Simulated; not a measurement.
VSb (P63/mmc); free moments.

```yaml
crystal:
  lattice:
    - [4.14006, 0.00000, 0.00000]
    - [-2.07003, 3.58540, 0.00000]
    - [0.00000, 0.00000, 5.59092]
  atoms:
    - { symbol: V, position: [0.00000, 0.00000, 0.00000] }
    - { symbol: V, position: [0.00000, 0.00000, 0.50000] }
    - { symbol: Sb, position: [0.66667, 0.33333, 0.25000] }
    - { symbol: Sb, position: [0.33333, 0.66667, 0.75000] }
```

The geometry is a structure from the Materials Project, held fixed and not relaxed.

Functional, mesh and filling: PBE, 8×8×5 k mesh, Fermi–Dirac smearing of 0.08 eV. LAPW is all-electron LAPW. Site moments are integrated in spheres about the atoms. Start moments (μB): V1 1.4, V2 1.4.

Iteration by iteration:

```json
{"iteration": "1", "Harris–Foulkes energy less the last (meV)": "-383.548", "density residual (eV)": "1.7e+00", "M (μB)": "2.5534", "∫|m| (μB)": "2.8814"}
{"iteration": "2", "Harris–Foulkes energy less the last (meV)": "-196.853", "density residual (eV)": "5.9e-01", "M (μB)": "2.5941", "∫|m| (μB)": "2.9489"}
{"iteration": "3", "Harris–Foulkes energy less the last (meV)": "-118.490", "density residual (eV)": "5.0e-01", "M (μB)": "2.7244", "∫|m| (μB)": "3.0927"}
{"iteration": "4", "Harris–Foulkes energy less the last (meV)": "-17.712", "density residual (eV)": "8.3e-02", "M (μB)": "2.8080", "∫|m| (μB)": "3.1850"}
{"iteration": "5", "Harris–Foulkes energy less the last (meV)": "-0.163", "density residual (eV)": "1.2e-02", "M (μB)": "2.8549", "∫|m| (μB)": "3.2435"}
{"iteration": "6", "Harris–Foulkes energy less the last (meV)": "1.142", "density residual (eV)": "3.2e-03", "M (μB)": "2.8853", "∫|m| (μB)": "3.2821"}
{"iteration": "7", "Harris–Foulkes energy less the last (meV)": "0.708", "density residual (eV)": "1.4e-03", "M (μB)": "2.9008", "∫|m| (μB)": "3.3030"}
{"iteration": "8", "Harris–Foulkes energy less the last (meV)": "0.548", "density residual (eV)": "1.0e-03", "M (μB)": "2.9016", "∫|m| (μB)": "3.3044"}
{"iteration": "9", "Harris–Foulkes energy less the last (meV)": "-0.071", "density residual (eV)": "4.7e-04", "M (μB)": "2.9090", "∫|m| (μB)": "3.3157"}
{"iteration": "10", "Harris–Foulkes energy less the last (meV)": "-0.001", "density residual (eV)": "8.0e-05", "M (μB)": "2.9071", "∫|m| (μB)": "3.3135"}
{"iteration": "11", "Harris–Foulkes energy less the last (meV)": "0.002", "density residual (eV)": "2.0e-05", "M (μB)": "2.9077", "∫|m| (μB)": "3.3145"}
{"iteration": "12", "Harris–Foulkes energy less the last (meV)": "0.000", "density residual (eV)": "3.6e-06", "M (μB)": "2.9078", "∫|m| (μB)": "3.3147"}
{"iteration": "13", "Harris–Foulkes energy less the last (meV)": "0.000", "density residual (eV)": "3.4e-08", "M (μB)": "2.9074", "∫|m| (μB)": "3.3141"}
{"iteration": "14", "Harris–Foulkes energy less the last (meV)": "0.000", "density residual (eV)": "8.0e-09", "M (μB)": "2.9073", "∫|m| (μB)": "3.3139"}
```

Site moments (μB): V1 1.41, V2 1.41, Sb3 -0.08, Sb4 -0.08. Cell moment 2.91 μB.

The runs typed with the search for lower states off end where their start leads. Spin–orbit coupling is left out although heavy atoms are present. These are results for the start and cell typed. The real compound can order otherwise, in a larger cell, or not at all, since semilocal functionals at zero temperature often overstate magnetism.

The run behind this (4 atoms in its input) took 28 s (wall time) on 2 threads of Intel Xeon Platinum 8488C (Sapphire Rapids), with a peak memory of 0.69 GiB. Launch command: `dft run input.yaml --threads 2 --pin off --max-ram 6144MiB --backend cpu --events-out ev --progress --plain --runs-dir out`. The host was shared, and the program was a development build.
